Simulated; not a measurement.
# EuAgGe: what a change of kpoints.mp_grid.grid, scf.max_iter does

All numbers are calculated (PBEsol, collinear spin, no spin-orbit coupling; PAW set soft_2, 420 eV, k-mesh 8×8×6), not measured. These are the settings of the reference run.

Cell:

```xyz
6
Lattice="5.2993 -2.2814 0.0379 5.2993 2.2814 0.0379 -5.1020 0.0000 5.3681" Properties=species:S:1:pos:R:3 pbc="T T T"
Ag    7.3911    0.0000    1.5175
Ag   -1.8946    0.0000    3.9264
Eu    1.2797    0.0000    3.8069
Eu    4.2168    0.0000    1.6370
Ge    1.1068    0.0000    0.5874
Ge    4.3897    0.0000    4.8566
```

The reference run of this cell is solved again as a single point with these keys changed:

| key | reference run | changed run |
| --- | --- | --- |
| kpoints.mp_grid.grid | [8, 8, 6] | [8, 7, 7] |
| scf.max_iter | not typed | 60 |

Problem. Does this change matter?

Solution. 

```
                                    quantity  reference run  changed run
energy, changed less reference (meV an atom)              0         -0.6
                              pressure (GPa)            0.0          0.0
                        largest force (eV/Å)           0.00         0.01
                        gap on the mesh (eV)           0.00         0.00
                     moment of the cell (μB)          13.66        13.64
```

The results hardly move, so the changed setting does no harm here. It took 18 iterations.

Caveats: the reference run: 4f shell without a U, which puts 4f levels too near the Fermi level; the reference run: open f or d shells may hold a state above the lowest; a single point, atoms not relaxed again.

Of two timed runs behind this (inputs of 6 atoms), the shorter took 43 s of wall time and the longer 3.5 min, on 8 threads of AMD EPYC 7B13 (Zen 3). For example: PBEsol cell relaxation, 3.5 min. Launch command: `dft run input.yaml --threads 8 --pin off --max-ram 14336MiB --backend cpu --events-out ev --progress --plain --runs-dir out`. The hosts were shared, so the times are rough. The program was a development build.
